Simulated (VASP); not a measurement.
BaHCl under changes of volume

One of the cells (21.761 Å³/atom); the others are scaled copies at fixed shape and fractional positions:

```
Ba Cl H
1.0
     4.30661    0.00000    0.00000
     0.00000    4.30661    0.00000
     0.00000    0.00000    7.03963
Ba Cl H
2 2 2
Direct
  0.50000 0.00000 0.78959
  0.00000 0.50000 0.21041
  0.50000 0.00000 0.34376
  0.00000 0.50000 0.65624
  0.50000 0.50000 0.00000
  0.00000 0.00000 0.00000
```

```yaml
Program: VASP 6.6.1
Functional: LDA
Potentials_or_basis: VASP PAW LDA potentials, release 64 (Ba_sv, Cl, H)
Cutoff: 520 eV
k_mesh: 6 × 6 × 4
Occupations: gaussian, width 0.02 eV
Spin: no spin polarisation
```

```csv
volume (Å³/atom),energy over the lowest point (meV/atom),pressure (GPa),gap on the mesh (eV),largest force (eV/Å)
20.890,4.34,1.7,2.64,0.019
21.325,0.88,0.7,2.72,0.014
21.761,0.00,-0.2,2.80,0.015
22.196,1.43,-1.0,2.87,0.018
22.631,?,?,?,?
```

Question: What does the run at 22.631 Å³/atom give?

Answer: Energy over the lowest point 4.93 meV/atom; pressure -1.7 GPa; gap on the mesh 2.94 eV; largest force 0.023 eV/Å.

Worked out: A Birch-Murnaghan fit of order 2 (a polynomial in V^(-2/3)) to the other rows has its minimum at 21.70 Å³/atom with B0 = V·E''(V) = 43 GPa at fixed shape and positions, which overstates the stiffness. It gives 4.97 meV/atom at 22.631 Å³/atom, against the run's 4.93, and -dE/dV = -1.7 GPa, against -1.7. A straight line through the other rows of the gap, of slope 3.81 eV per unit of ln V (its deformation potential), extrapolates to 2.95 eV, against the run's 2.94.

Energies are extrapolated to zero smearing.

Caveats: spin-orbit coupling is left out, which moves the levels of the heavy elements.

A mesh can miss the band edges.

Run times: 5 timed runs behind this (LDA equation of state; inputs of 6 atoms) took 31 to 38 s of wall time each (median 32 s), on 2 MPI ranks of Intel Xeon Platinum 8488C (Sapphire Rapids). Launch command: `mpirun -np 2 vasp_std > vasp.out`. The hosts were shared, so the times are rough.
